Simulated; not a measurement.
# BaO2 (I4/mmm): relaxation of cell and atoms with PBE0

Aim: the relaxation of cell and atoms of BaO2 with PBE0.

Program: an electronic-structure code. These are calculated values, not measurements. Logs are shortened: lines on timing, memory, paths and dates and some standing lists are left out, and cuts for length are marked.

### 1 The structure

Symmetry: I4/mmm, No. 139, tetragonal system. Conventional cell: a = 3.802 Å, b = 3.802 Å, c = 6.779 Å, α = 90.00°, β = 90.00°, γ = 90.00°. Ba (site symmetry 4/mmm) is surrounded by 10 O at 2.65 to 2.79 Å. O (site symmetry 4mm) is surrounded by 1 O at 1.48 Å.

### 2 Relaxation of cell and atoms, PBE0

Input file input.yaml:

```yaml
crystal:
  lattice:
    - [-1.9008, 1.9008, 3.3893]
    - [1.9008, -1.9008, 3.3893]
    - [1.9008, 1.9008, -3.3893]
  atoms:
    - { symbol: Ba, position: [0.0, 0.0, 0.0] }
    - { symbol: O, position: [0.6093, 0.6093, 0.0] }
    - { symbol: O, position: [0.3907, 0.3907, 0.0] }
hamiltonian:
  xc: pbe0
  pseudopotentials: { kind: paw }
kpoints:
  mp_grid: { grid: [6, 6, 6] }
scf:
  occupations: { method: fermi_dirac, width: 0.05 }
output:
  forces: true
  stress: true
  eigenvalues: true
relax:
  f_tol: 0.01
  max_steps: 40
  cell: { stress_tol: 0.05 }
```

Potentials or basis: built-in PAW.

Launch:

```sh
> dft run input.yaml --threads 2 --pin off --max-ram 5632MiB --backend cpu --events-out ev --progress --plain --runs-dir out
```

The program printed:

```text
Warning: RAYON_NUM_THREADS=2 ignored (pool sized by the plan → 2); use --threads N
Engine: dft, x86_64-unknown-linux-gnu
Pseudopotentials: kind: paw
Pseudopotential: Ba, paw, valence charge 10, recommended cutoff 420 eV (normal), Ba.paw
Pseudopotential: O, paw, valence charge 6, recommended cutoff 420 eV (normal), O.paw
Functional definition: PBE0
  parameter a = 0.25
  parameter kappa = 0.804
  parameter beta = 0.06672455060314922
  exchange = (1 - a)*pbe_x(kappa = kappa, mu = beta*pi^2/3) + a*exact_x
  correlation = pbe_c(beta = beta)
Crystal: 3 atoms, lattice volume = 48.983 Å³
Basis set: ecut = 420 eV, 959 PW (Γ), exchange–correlation on 60×60×60 points (8 copies of the dense FFT grid, shifted against one another)
Bands: 15, of which v1, the nominal top of the filled ones, is band 11 counted from 1 (10 counted from 0)
Symmetry: 16 space group operations
Space group: I4/mmm (ITA 139), of the structure as read, at distance tolerance 3.7e-5 Å
k-points: 30 of 216
Non-local potential: Ba, projectors of the file, l = 0: 3, l = 1: 2, l = 2: 2, l = 3: 2
Non-local potential: O, projectors of the file, l = 0: 2, l = 1: 2, l = 2: 1
PAW form: soft (Blöchl's): semilocal exchange-correlation on the pseudo side does not see the compensation charge
PAW frozen core: Ba, regenerated for the run's functional, and the local potential with it (the file was generated under x = pbe(κ = 0.804, μ = 0.2195149727645171), c = pbe(β = 0.06672455060314922))
PAW frozen core: O, regenerated for the run's functional, and the local potential with it (the file was generated under x = pbe(κ = 0.804, μ = 0.2195149727645171), c = pbe(β = 0.06672455060314922))
PAW one-centre angular grid: Ba, 194 points (default); XC on 64 Gauss nodes
PAW one-centre angular grid: O, 110 points (default); XC on 64 Gauss nodes
Initial density: superposition of atomic densities (neutral atoms: chi_scale 0, normalization atom), corrected by the library's trained network
Initial wavefunctions: pseudopotential atomic-orbital guess
Functional: x = pbe(κ = 0.804, μ = 0.2195149727645171), c = pbe(β = 0.06672455060314922), warm-up for x = 0.75 pbe(κ = 0.804, μ = 0.2195149727645171) + 0.25 exact, c = pbe(β = 0.06672455060314922)
SCF iter   1: F=—  HF=-7085.104491 eV  |F-HF|=—  |Δ(HF+E_count)|=         —  Δρ=2.98e-3  dr2=2.57e-3  ethr=1.77e-3  ⟨swp⟩=14.4  Hψ=2704  notcnv=0
preconditioner: auto → none  [insulator: Δε(μ)=2.245 eV  Ē_g=14.003 eV  σ=0.050 eV  W_gap=1.00  n_scr=14 (ndim 8)  ℏωp=23.7 eV  f_vac=0.009  D(μ)=0.00/eV (n_scr^D=0)]
SCF iter   2: F=—  HF=-7085.106332 eV  |F-HF|=—  |Δ(HF+E_count)|=   1.84e-3  Δρ=1.24e-3  dr2=3.79e-4  ethr=1.17e-5  ⟨swp⟩=5.4  Hψ=1523  notcnv=0  defer=19
iter 3 solved again at ethr=5.26e-8 eV; its pass at ethr=1.72e-6 eV (dr2=1.16e-5 eV) is discarded
SCF iter   3: F=—  HF=-7085.106903 eV  |F-HF|=—  |Δ(HF+E_count)|=   5.72e-4  Δρ=2.48e-4  dr2=1.17e-5  ethr=5.26e-8  ⟨swp⟩=4.6  Hψ=2255  notcnv=0  defer=6
SCF iter   4: F=—  HF=-7085.106933 eV  |F-HF|=—  |Δ(HF+E_count)|=   2.98e-5  Δρ=3.13e-5  dr2=4.20e-7  ethr=5.26e-8  ⟨swp⟩=3.1  Hψ=996  notcnv=0  defer=3
SCF iter   5: F=—  HF=-7085.106934 eV  |F-HF|=—  |Δ(HF+E_count)|=   7.23e-7  Δρ=9.09e-6  dr2=2.00e-8  ethr=1.91e-9  ⟨swp⟩=4.1  Hψ=1179  notcnv=0  defer=3
SCF iter   6: F=—  HF=-7085.106934 eV  |F-HF|=—  |Δ(HF+E_count)|=   2.84e-8  Δρ=2.25e-6  dr2=2.85e-9  ethr=9.10e-11  ⟨swp⟩=4.0  Hψ=1086  notcnv=0  defer=3
SCF iter   7: F=—  HF=-7085.106934 eV  |F-HF|=—  |Δ(HF+E_count)|=   2.13e-9  Δρ=4.80e-7  dr2=1.08e-10  ethr=1.29e-11  ⟨swp⟩=3.9  Hψ=1026  notcnv=0  defer=4
SCF iter   8: F=-7085.106934 eV  HF=-7085.106934 eV  |F-HF|=4.55e-12  |Δ(HF+E_count)|=  1.89e-10  Δρ=1.29e-7  dr2=1.07e-11  ethr=1.00e-12  ⟨swp⟩=4.7  Hψ=1239  notcnv=0
SCF 1 converged in 8 iterations: F = -7085.106934 eV  dr2 = 1.07e-11
Initial density: handed on by an earlier stage of this run
Initial wavefunctions: those handed on with the density
Functional: x = 0.75 pbe(κ = 0.804, μ = 0.2195149727645171) + 0.25 exact, c = pbe(β = 0.06672455060314922)
Frozen-core exchange: fock
iter 1 solved again at ethr=7.08e-5 eV; its pass at ethr=1.00e-1 eV (dr2=1.56e-2 eV) is discarded
[... 227 lines left out ...]
SCF iter   2: F=-7088.560252 eV  HF=-7088.560252 eV  |F-HF|=0.00e0  |Δ(HF+E_count)|=  2.00e-11  Δρ=1.70e-7  dr2=3.87e-12  ethr=1.00e-12  ⟨swp⟩=3.0  Hψ=816  notcnv=0
SCF 21 converged in 2 iterations: F = -7088.560252 eV  dr2 = 3.87e-12
  Residual-converged pass: ⟨swp⟩=5.0  Hψ=1548  notcnv=0  max |occ|·‖R‖ = 1.0e-8 eV (tolerance 1.0e-8 eV)  dr2=3.51e-12  dr2_onsite=3.33e-13  max |Δocc| = 0.0e0
hybrid outer 3: dexx = +1.242e-11 eV, tail = 9.00e-12 eV, Δε = 1.63e-6 eV (about 2.56e-7 eV left of the loop's levels), ΔF = 2.32e-4 eV/Å (tail 8.86e-5)
relax step   7: F+E_penalty+E_count = -7088.56025234 eV  Δ(F+E_penalty+E_count) = +6.674e-5 eV  max|allowed force component| = 2.537e-5 eV/Å  Δτ_max = 0.0006 Å  P = +0.000 GPa  Ω = 49.578 Å³  energy of the carried Pulay correction = -9.511e-5 eV  (14 SCF iters, accepted)
Frozen-core exchange: fock
iter 1 solved again at ethr=1.15e-10 eV; its pass at ethr=1.00e-1 eV (dr2=2.54e-8 eV) is discarded
SCF iter   1: F=—  HF=-7088.560404 eV  |F-HF|=—  |Δ(HF+E_count)|=         —  Δρ=1.07e-5  dr2=7.74e-9  ethr=1.15e-10  ⟨swp⟩=17.9  Hψ=3867  notcnv=50  reapply=10
preconditioner: auto → none  [insulator: Δε(μ)=5.091 eV  Ē_g=17.561 eV  σ=0.050 eV  W_gap=1.00  n_scr=14 (ndim 8)  ℏωp=23.6 eV  f_vac=0.008  D(μ)=0.00/eV (n_scr^D=0)]
SCF iter   2: F=—  HF=-7088.560404 eV  |F-HF|=—  |Δ(HF+E_count)|=   1.29e-8  Δρ=5.14e-6  dr2=2.42e-9  ethr=3.20e-11  ⟨swp⟩=3.8  Hψ=989  notcnv=0  defer=26
SCF iter   3: F=—  HF=-7088.560404 eV  |F-HF|=—  |Δ(HF+E_count)|=   4.87e-9  Δρ=1.36e-6  dr2=8.12e-10  ethr=7.80e-12  ⟨swp⟩=4.0  Hψ=1003  notcnv=0  defer=20
SCF iter   4: F=—  HF=-7088.560404 eV  |F-HF|=—  |Δ(HF+E_count)|=   2.06e-8  Δρ=1.16e-6  dr2=4.43e-10  ethr=2.27e-12  ⟨swp⟩=5.1  Hψ=1443  notcnv=0  defer=76
iter 5 solved again at ethr=1.00e-12 eV; its pass at ethr=2.01e-12 eV (dr2=2.24e-12 eV) is discarded
SCF iter   5: F=-7088.560404 eV  HF=-7088.560404 eV  |F-HF|=2.73e-11  |Δ(HF+E_count)|=  1.56e-10  Δρ=9.86e-8  dr2=2.61e-12  ethr=1.00e-12  ⟨swp⟩=2.7  Hψ=2024  notcnv=0
SCF 22 converged in 5 iterations: F = -7088.560404 eV  dr2 = 2.61e-12
  Residual-converged pass: ⟨swp⟩=4.9  Hψ=1521  notcnv=0  max |occ|·‖R‖ = 9.7e-9 eV (tolerance 1.0e-8 eV)  dr2=3.88e-12  dr2_onsite=1.02e-12  max |Δocc| = 0.0e0
hybrid outer 1: dexx = +2.296e-7 eV, tail = 1.27e-9 eV
Frozen-core exchange: fock
SCF iter   1: F=—  HF=-7088.560405 eV  |F-HF|=—  |Δ(HF+E_count)|=         —  Δρ=7.14e-7  dr2=1.90e-10  ethr=2.89e-11  ⟨swp⟩=16.5  Hψ=2075  notcnv=7
preconditioner: auto → none  [insulator: Δε(μ)=4.477 eV  Ē_g=17.113 eV  σ=0.050 eV  W_gap=1.00  n_scr=14 (ndim 8)  ℏωp=23.6 eV  f_vac=0.008  D(μ)=0.00/eV (n_scr^D=0)]
SCF iter   2: F=-7088.560405 eV  HF=-7088.560405 eV  |F-HF|=2.73e-12  |Δ(HF+E_count)|=  5.55e-11  Δρ=7.63e-8  dr2=1.12e-12  ethr=1.00e-12  ⟨swp⟩=3.1  Hψ=938  notcnv=0
SCF 23 converged in 2 iterations: F = -7088.560405 eV  dr2 = 1.12e-12
  Residual-converged pass: ⟨swp⟩=4.7  Hψ=1605  notcnv=0  max |occ|·‖R‖ = 9.6e-9 eV (tolerance 1.0e-8 eV)  dr2=1.48e-12  dr2_onsite=2.22e-13  max |Δocc| = 0.0e0
hybrid outer 2: dexx = +1.017e-11 eV, tail = 2.89e-12 eV, Δε = 1.32e-5 eV (about 7.42e-7 eV left of the loop's levels), ΔF = 1.29e-5 eV/Å (tail 5.16e-5)
relax step   8: F+E_penalty+E_count = -7088.56040450 eV  Δ(F+E_penalty+E_count) = -1.522e-4 eV  max|allowed force component| = 5.750e-5 eV/Å  Δτ_max = 0.0000 Å  P = +0.004 GPa  Ω = 49.578 Å³  stress off target by 8.99e-3 GPa  SCF on the basis re-selected at this cell (its energy is not comparable with the rows above)  (7 SCF iters)
basis re-selected at this cell: Δ(F+E_penalty+E_count) = -1.522e-4 eV, ΔP = +0.004 GPa vs the last step (what re-selecting the basis moved, of the pressure what is left beyond the Pulay correction that the steps carried, after the strain that the cell walked since its last selection, with what the two solves' SCF thresholds leave and, on support functions, any second-order correction that the steps lacked; it is no measure of the basis error at this ecutwfc). This SCF's stress stands 8.99e-3 GPa from its target on what of the cell is left free (relax.cell.stress_tol is 5.00e-2 GPa) and its largest allowed force component is 5.75e-5 eV/Å (relax.f_tol is 1.00e-2 eV/Å): within both
hybrid SCF converged: 2 outer / 7 inner (+0 warm-up), last move |dexx| = 1.02e-11 eV, tail = 2.89e-12 eV
Stability not checked: this state was not tested for a lower state beside it, because the functional holds exact exchange (a hybrid, or Hartree-Fock), whose exchange loop this test does not read (fock_operator; see scf.lower_state_search)
Free energy (F): -7088.560405 eV
Frozen-core exchange: fock
Harris-Foulkes:  -7088.560405 eV  (|F-HF|=2.73e-12)
Internal energy: -7088.560405 eV  (E = F + TS)
E sigma→0 (E₀):  -7088.560405 eV
Fermi energy:    9.446273 eV
--- Per-component energies (eV) ---
  E_band       = -74.539974
  E_kinetic    = 520.982480
  E_local      = -974.486474  (includes V_loc(G=0)·N_el)
  E_nonlocal   = 151.061645
  E_hartree    = 353.321017
  E_xc         = -244.996582
  E_vxc        = -252.106281  (∫ρ·V_xc dr)
  E_exx        = -66.515601  (= α·E_x^exact, valence–valence)
  E_paw        = -5550.078115  (= ΣΔE_a)
  E_vpaw       = -93.606903  (= ΣTr[D̂ρ^β])
  E_aug_tail   = 0.004742  (compensation charges beyond the density's cutoff)
  E_ewald      = -1277.650270
  E_core_change = -0.203248  (= ΣΔE_core)
  E_smearing   = -0.000000  (= −TS)
  E_closure    = 0.000001  (closes the sum)
  Σ components = -7088.560405   (vs F -7088.560405, Δ=-9.09e-13)
--- Forces (eV/Å), atoms counted from 1 ---
  atom   1  Ba     0.00000000     0.00000000     0.00000000
  atom   2  O      0.00000000    -0.00000000    -0.00005750
  atom   3  O      0.00000000     0.00000000     0.00005750
  max |Σ_I F_I| component: 3.94e-31 eV/Å
--- Stress (GPa, compression-positive) ---
        0.008989      -0.000000       0.000000
       -0.000000       0.008989       0.000000
        0.000000      -0.000000      -0.004842
  P = ⅓ Tr σ = 0.0044 GPa (0.044 kbar)
--- Band table (eV; the first three rows and the last of 30) ---
  k-point 0: bands = ["-20.4834", "-15.3236", "-8.3624", "-4.1017", "-4.1017", "-4.0802", "0.9185", "3.2446", "3.2446", "6.0130", "6.0130", "12.8180", "14.2463", "16.0634", "16.7325"]
  k-point 1: bands = ["-20.3544", "-15.4837", "-8.4367", "-4.3744", "-4.0794", "-3.9413", "1.0517", "2.3232", "3.3219", "5.7012", "6.5211", "14.0450", "15.3841", "15.9311", "16.3640"]
  k-point 2: bands = ["-20.1204", "-15.6451", "-8.6217", "-4.8772", "-4.7568", "-3.9261", "1.3789", "2.6770", "3.5484", "5.1411", "6.9898", "15.7138", "15.9719", "16.3496", "16.6833"]
  k-point 29: bands = ["-20.2654", "-15.4708", "-9.4652", "-4.3906", "-4.3906", "-3.4231", "1.9543", "3.2897", "3.2897", "7.1637", "7.1637", "11.6404", "14.8369", "15.5464", "17.7305"]
--- Relaxed structure (6 steps of the walk, 6 accepted, 2 SCFs on fresh bases) ---
  F+E_penalty+E_count = -7088.56040450 eV   max|allowed force component| = 5.750e-5 eV/Å   (the final SCF, on the basis selected at the relaxed cell)
  cell:  # Å, volume = 49.5783 Å³
    - [-1.901900123447059, 1.901900123447059, 3.4265456971267634]
    - [1.901900123447059, -1.901900123447059, 3.4265456971267634]
    - [1.901900123447059, 1.901900123447059, -3.4265456971267634]
  atoms:
    - { symbol: Ba, position: [-2.9856372338038456e-19, -2.985637233803845e-19, 6.965892449317258e-35] }
    - { symbol: O, position: [0.6064311591885797, 0.6064311591885797, -2.238589945605967e-35] }
    - { symbol: O, position: [0.39356884081141996, 0.39356884081141996, -2.675369221263137e-35] }
```

Run time: 6.1 min. Hardware: 2 threads of Intel Xeon at 2.70GHz, shared host; peak memory 1.8 GiB.

Results:

| Property | Result |
| --- | --- |
| Free energy | -7088.5604 eV |
| Relaxed volume | 16.53 Å³/atom |
| Relaxed cell | a = 4.356 Å, b = 4.356 Å, c = 4.356 Å, α = 128.23°, β = 128.23°, γ = 76.26° |
| Space group after relaxing (to 0.05 Å) | I4/mmm (No. 139) |
| Energy gained by relaxing | 3.9 meV/atom |
| Ionic steps | 8 |
| Pressure after relaxing | 0.0 GPa |
| Band gap on the k mesh | 4.48 eV, direct |

Step by step:
| step | energy change (eV) | largest force (eV/Å) | volume (Å³) |
| --- | --- | --- | --- |
| 1 | 0.0000 | 0.6746 | 48.98 |
| 2 | -0.0024 | 0.1977 | 50.59 |
| 3 | -0.0077 | 0.3010 | 49.66 |
| 4 | -0.0105 | 0.0056 | 49.61 |
| 5 | -0.0106 | 0.0015 | 49.57 |
| 6 | -0.0117 | 0.0007 | 49.57 |
| 7 | -0.0116 | 0.0000 | 49.58 |
| 8 | -0.0118 | 0.0001 | 49.58 |

Final structure:
```cif
data_structure
_symmetry_space_group_name_H-M 'P 1'
_symmetry_Int_Tables_number 1
_cell_length_a 4.3561
_cell_length_b 4.3561
_cell_length_c 4.3561
_cell_angle_alpha 128.225
_cell_angle_beta 128.225
_cell_angle_gamma 76.261
_cell_volume 49.58
loop_
_atom_site_label
_atom_site_type_symbol
_atom_site_fract_x
_atom_site_fract_y
_atom_site_fract_z
_atom_site_occupancy
Ba1 Ba 0.00000 0.00000 0.00000 1
O1 O 0.60643 0.60643 0.00000 1
O2 O 0.39357 0.39357 0.00000 1
```

Caveat: the plane-wave basis is chosen anew once the cell has moved, so the energies of steps on either side of that aren't comparable; the pressure holds a Pulay correction of +0.4 GPa for the finite cutoff; spin-orbit coupling is left out, which moves the levels of the heavy elements; the PAW data sets come from PBE, with cores solved anew for the run's functional, which leaves a small shift of forces and pressure. Zero-point motion and thermal expansion aren't in these numbers.
